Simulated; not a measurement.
**KYS₂: do energies and stresses tell the same story?**

Method: DFT r2SCAN, scalar-relativistic, plane waves, PAW.

Settings: cutoff 500 eV, Γ-centred mesh 9×9×9 on the computed 4-atom cell, Gaussian smearing of 0.02 eV; no spin polarisation.

Relaxed cell: R-3m, a = 4.041 Å, b = 4.041 Å, c = 21.954 Å, α = 90.00°, β = 90.00°, γ = 120.00°, 4 atoms in the primitive cell.

Energies at zero smearing and pressures from the stress tensor, at volumes with shape and atoms relaxed:
```tsv
V (Å³/atom)	E − E(first) (meV/atom)	P (GPa)
24.321	0.00	3.36
25.098	-11.78	1.55
25.874	-15.47	0.02
26.650	-12.34	-1.28
27.426	-3.42	-2.40
```

**Question.** Check P = −dE/dV between neighbouring volumes, and get the bulk modulus from the pressures alone.

**Answer.** With 1 eV/Å³ = 160.2 GPa:
| middle V (Å³/atom) | −ΔE/ΔV (GPa) | mean P (GPa) |
| --- | --- | --- |
| 24.710 | 2.432 | 2.455 |
| 25.486 | 0.762 | 0.784 |
| 26.262 | -0.647 | -0.631 |
| 27.038 | -1.840 | -1.840 |

The two differ by 0.02 GPa at most. The mean of two end pressures misses the average over a step by about ΔV² P″/12, up to 0.03 GPa here; with that taken off 0.01 GPa remains. Around V = 25.874 Å³/atom, the two neighbours give B = −V ΔP/ΔV = 25.874 × 2.83 / 1.552 = 47.2 GPa, against B0 = 46.8 GPa from the Birch–Murnaghan fit of the energies.

Wall time of the runs with 4 atoms in the input, where recorded: r2SCAN fixed-volume relaxation (4 runs), 1.7 to 2 min each; r2SCAN cell relaxation, 2.2 min; r2SCAN single point, 2.3 min. They ran on one thread (processor not recorded). The times give a sense of scale, and aren't a controlled comparison. The program was a development build.
